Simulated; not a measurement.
What does this script print? It uses the DFT code, driven from Python.

`xc_ca3bin.py`
```python
import dft as az
from pymatgen.core import Lattice, Structure
from pymatgen.io.ase import AseAtomsAdaptor
from tabulate import tabulate

pmg_structure = Structure(
    Lattice([(4.8884, 0.0, 0.0), (0.0, 4.8884, 0.0), (0.0, 0.0, 4.8884)]),
    ["Ca", "Ca", "Ca", "Bi", "N"],
    [
        (0.0, 0.5, 0.5),
        (0.5, 0.0, 0.5),
        (0.5, 0.5, 0.0),
        (0.0, 0.0, 0.0),
        (0.5, 0.5, 0.5),
    ],
)
xtal = az.Crystal.from_ase(AseAtomsAdaptor.get_atoms(pmg_structure))

calculation = xtal.calculation()
calculation = calculation.accuracy("low")
calculation = calculation.occupations("methfessel_paxton", width=300 * az.meV)
calculation = calculation.kpoints(mesh=(6, 6, 6), shift=0.5)
calculation = calculation.basis(14 * az.Ha, density_ratio=4)
calculation = calculation.mixing("anderson", ndim=8, beta=0.2)
calculation = calculation.eigensolver("auto", full_accuracy=True).stress()

rows = []
for value in ["blyp", "revpbe", "pbe", "r2scan", "pbesol"]:
    summary = calculation.functional(value).run(threads=1, backend="cpu").report
    rows.append((value, summary["free_energy_ev"] / len(summary["lattice"]["sites"]), summary["n_iterations"], sum(summary["stress_gpa"][i][i] for i in range(3)) / 3, summary["n_kpoints"]))

print(tabulate(rows, headers=["functional", "F/atom (eV)", "iterations", "P (GPa)", "k-points"], floatfmt=".4f", tablefmt="simple"))
```

```console
$ python xc_ca3bin.py
DeckWarning: basis.ecutwfc = 380.959407443832 eV is below the records' recommended 420 eV, and the density's cutoff is lower with it unless basis.ecutrho_ratio is high enough to keep the records' density cutoff: compare with a run at a higher cutoff
DeckWarning: basis.ecutrho_ratio = 4 (ecutrho = 1523.837629775328 eV) is below the records' recommended 1680 eV
RunWarning: on these k-points the computed levels leave a gap of 1.2893 eV at the electron count, 4.3 widths of the methfessel_paxton smearing (0.3000 eV); against the step filling of these same [...]
DeckWarning: basis.ecutwfc = 380.959407443832 eV is below the records' recommended 500 eV, and the density's cutoff is lower with it unless basis.ecutrho_ratio is high enough to keep the records' density cutoff: compare with a run at a higher cutoff
DeckWarning: basis.ecutrho_ratio = 4 (ecutrho = 1523.837629775328 eV) is below the records' recommended 2000 eV
functional      F/atom (eV)    iterations    P (GPa)    k-points
------------  -------------  ------------  ---------  ----------
blyp             -3656.8340             8     2.4316          10
revpbe           -3651.5082             8     2.2950          10
pbe              -3647.2485             7     0.7728          10
r2scan           -3653.3903            10    -0.1207          10
pbesol           -3601.4398             8    -1.5335          10
```
(Warnings from the package without file and line, shortened, repeats left out.)

Notes:
- The cutoff lies under the one recommended for these potentials.
- Under the recommended cutoff a pressure can be off by several GPa, even in sign.
- Pressure is positive in compression.
- Spin-orbit coupling, which matters for elements this heavy, is left out.
- The structure is a deposited one; some such entries were measured under pressure or heat, so a shift against it needn't be the functional's error alone.
- Total energies of different functionals can't be compared; pressures, moments and gaps at this one structure can.
- Wall time of the script: 21 s on 1 thread of Arm Neoverse V2, on a shared host, peak memory 0.53 GiB.

(Lines on the test bed's own set-up are left out of the output.)
